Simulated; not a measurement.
**Debugging a calculation of Ti2O**

The input below was meant for crystalline Ti2O, with PBE, plane waves and PAW.

```yaml
crystal:
  lattice:
    - [2.9193980238, 0.0, 0.0]
    - [-1.4596990119, 2.5282728524, 0.0]
    - [0.0, 0.0, 4.713]
  atoms:
    - { symbol: Ti, position: [0.6666666667, 0.3333333333, 0.27874] }
    - { symbol: Ti, position: [0.3333333333, 0.6666666667, 0.72126] }
    - { symbol: O, position: [0.0, 0.0, 0.0] }
basis:
  ecutwfc: 420
kpoints:
  mp_grid: { grid: [18, 18, 10] }
hamiltonian:
  xc: pbe
scf:
  occupations: { method: gaussian, width: 0.1 }
output:
  forces: true
  stress: true
  eigenvalues: true
  force: true
```

Command:

```bash
dft run input.yaml --threads 1 --pin off --max-ram 2560MiB --backend cpu --events-out ev --progress --plain --runs-dir out
```

Output, shortened:

```text
Error: YAML parse error: error: line 22 column 3: unknown field `force`, expected one of write_density, write_potential, write_potential_components, volumetric_format, write_bands, fatbands, populations, hubbard, elf, band_densities, bader, dos, optics, efg, charged_corrections, wannier …
  --> <input>:22:3
   |
20 |   stress: true
21 |   eigenvalues: true
22 |   force: true
   |   ^ unknown field `force`, expected one of write_density, write_potential, write_potential_components, volumetric_format, write_bands, fatbands, populations, hubbard, elf, band_densities, bader, dos, optics, efg, charged_corrections, wannier, polarization, topological_invariants, transmission …
23 | checkpoint: { write: ck, compress: false, write_wavefunctions: fals…
   |
```

Problem. What is wrong, and how is it cured?

Solution. The fault is a key that the program doesn't know. The parser takes only the keys that it knows. The cure is the key removed, its setting being given under the right name.

Mended input, as a difference:

```diff
 output:
-  force: true
```

With the mended input the run converges and gives a pressure of 11.89 GPa, a largest force of 1.108 eV/Å, no gap.

The mended run took 20 s on 1 thread of Intel(R) Xeon(R) Processor @ 2.70GHz, on a shared host, peak memory 0.47 GiB.